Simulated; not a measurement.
## NaGdSe2 under changes of volume

One of the cells (26.032 Å³/atom); the others are scaled copies at fixed shape and fractional positions:

```
Gd Se Na
1.0
     2.08535    1.20398    6.91235
    -2.08535    1.20398    6.91235
     0.00000   -2.40796    6.91235
Gd Se Na
1 2 1
Direct
  0.00000 0.00000 0.00000
  0.25547 0.25547 0.25547
  0.74453 0.74453 0.74453
  0.50000 0.50000 0.50000
```

The cell comes from a database or a generator and needn't be the stable form of this composition.

| Property | Result |
| --- | --- |
| Program | unnamed code |
| Functional | PBE |
| Potentials or basis | built-in PAW |
| Cutoff | 420 eV (not typed: the program's choice for these potentials) |
| k mesh | 8 × 8 × 8 |
| Occupations | fermi-dirac, width 0.05 eV |
| Spin | collinear spin, ferromagnetic start |
| Starting moments | [7.0, 0.0, 0.0, 0.0] μB |

```csv
volume (Å³/atom),energy over the lowest point (meV/atom),pressure (GPa),gap on the mesh (eV),largest force (eV/Å)
24.471,?,?,?,?
24.991,13.63,3.2,1.36,0.213
25.512,5.39,1.9,1.33,0.097
26.032,0.97,0.8,1.29,0.010
26.553,0.00,-0.2,1.26,0.111
27.074,2.14,-1.1,1.22,0.204
27.594,7.09,-1.9,1.18,0.291
```

Question: What does the run at 24.471 Å³/atom give?

Answer: Energy over the lowest point 26.09 meV/atom; pressure 4.5 GPa; gap on the mesh 1.40 eV; largest force 0.337 eV/Å.

Worked out: A Birch-Murnaghan fit of order 3 (a polynomial in V^(-2/3)) to the other rows has its minimum at 26.45 Å³/atom with B0 = V·E''(V) = 50 GPa and B' = 4.1 at fixed shape and positions, which overstates the stiffness. It gives 26.08 meV/atom at 24.471 Å³/atom, against the run's 26.09, and -dE/dV = 4.5 GPa, against 4.5. A straight line through the other rows of the gap, of slope -1.82 eV per unit of ln V, extrapolates to 1.40 eV, against the run's 1.40.

Energies are extrapolated to zero smearing.

Caveats: spin-orbit coupling is left out, which moves the levels of the heavy elements; a cell with one magnetic atom can't hold antiferromagnetic order, which such compounds often take; without U or exact exchange the f levels are misplaced, which can shift volumes.

A mesh can miss the band edges.

Time and hardware: 7 timed runs behind this (PBE single point; inputs of 4 atoms) needed 26 to 40 s of wall time each (median 29 s), on one thread of Intel Xeon at 2.3 GHz. Launch command: `dft run input.yaml --threads 1 --pin off --max-ram 3584MiB --backend cpu --events-out ev --progress --plain --runs-dir out`. The hosts were shared with other jobs. The program was a development build.
